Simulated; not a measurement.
Cs: equation of state with PBEsol

Cs:

```
Cs
1.0
    -3.12847    3.12847    3.12847
     3.12847   -3.12847    3.12847
     3.12847    3.12847   -3.12847
Cs
1
Direct
  0.00000 0.00000 0.00000
```

```json
{
  "Program": "unnamed code",
  "Task": "equation of state",
  "Functional": "PBEsol",
  "Potentials or basis": "built-in PAW",
  "Cutoff": "420 eV",
  "Density cutoff": "1680 eV",
  "k mesh": "6 × 6 × 6",
  "Occupations": "fermi-dirac, width 0.05 eV",
  "Spin": "no spin polarisation"
}
```

```
Equilibrium volume : 109.03 Å³/atom (rough: see the caveat)
Bulk modulus       : 2.0 GPa (rough)
```

Energy against volume, from the lowest point:
```tsv
volume (Å³/atom)	energy (meV/atom)
115.128	0.00
117.578	1.80
120.027	4.10
122.477	6.85
124.926	10.00
127.376	13.53
129.825	17.39
```

All runs of the series together: 5.6 s on 2 threads of Arm Neoverse V2, on a shared host.

Caveat: the minimum lies near or beyond the end of the volumes run. The run has no spin-orbit coupling, so splittings on Cs are missing.
